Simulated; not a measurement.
A plane-wave DFT run (scalar-relativistic PAW potentials unless the input names others): input and command.

```yaml
crystal:
  lattice:
    - [2.8677040963, 0.0, 0.0]
    - [-1.4338520482, 2.483504598, 0.0]
    - [0.0, 0.0, 2.9030399364]
  atoms:
    - { symbol: W, position: [0.0, 0.0, 0.0] }
    - { symbol: "N", position: [0.3333333333, 0.6666666667, 0.5] }
basis:
  ecutwfc: 420
kpoints:
  mp_grid: { grid: [18, 18, 14] }
hamiltonian:
  xc: pbe
scf:
  occupations: { method: gaussian, width: 0.1 }
  max_iter: 100
output:
  forces: true
  eigenvalues: true
  stress: true
accuracy: 2.5
```

```bash
dft run input.yaml --threads 1 --pin off --max-ram 2560MiB --backend cpu --events-out ev --progress --plain --runs-dir out
```

What will the program do with this input?

The program refuses it, because of a value of the wrong type (accuracy: not typed → 2.5). Without that key it is accepted.

Abridged log:
```
Error: YAML parse error: error: line 22 column 1: unknown variant `2.5`, expected one of low, medium, high
  --> <input>:22:1
   |
20 |   eigenvalues: true
21 |   stress: true
22 | accuracy: 2.5
   | ^ unknown variant `2.5`, expected one of low, medium, high
```